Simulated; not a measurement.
**YbAl3: the effect of functional**

The system is YbAl3.

```
Yb Al
1.0
     4.26329    0.00000    0.00000
     0.00000    4.26329    0.00000
     0.00000    0.00000    4.26329
Yb Al
1 3
Direct
  0.00000 0.00000 0.00000
  0.50000 0.00000 0.50000
  0.50000 0.50000 0.00000
  0.00000 0.50000 0.50000
```

The cell comes from a database or a generator and needn't be the stable form of this composition.

The cell isn't the ideal one: volume scaled by 0.98.

Alike in all runs:

```yaml
Program: an electronic-structure code
Task: single point
Potentials_or_basis: built-in PAW
k_mesh: 6 × 6 × 6
Occupations: fermi-dirac, width 0.05 eV
Spin: collinear spin, ferromagnetic start
Starting_moments: "[1.0, 0.0, 0.0, 0.0] μB"
```

| functional | cutoff | pressure (GPa) |
| --- | --- | --- |
| LDA | 420 eV (not typed: the program's choice for these potentials) | -5.9 |
| PBEsol | 420 eV (not typed: the program's choice for these potentials) | ? |
| r2SCAN | 500 eV (not typed: the program's choice for these potentials) | -3.1 |

What does the run with functional PBEsol give?

Pressure -3.9 GPa.

Caveats: the PAW data sets come from PBE, with cores solved anew for the run's functional, which leaves a small shift of forces and pressure; the starting moments weren't kept; the magnetic or orbital state may not be the lowest (some runs).

Wall times with 4 atoms in the input: PBEsol single point, 3.5 s on 2 threads of Arm Neoverse V2; LDA single point, 6.7 s on one thread of Intel Xeon at 2.3 GHz; r2SCAN single point, 8.2 s on 2 threads of Arm Neoverse V2. This isn't a like-for-like benchmark. The hosts were shared, and the program was a development build.
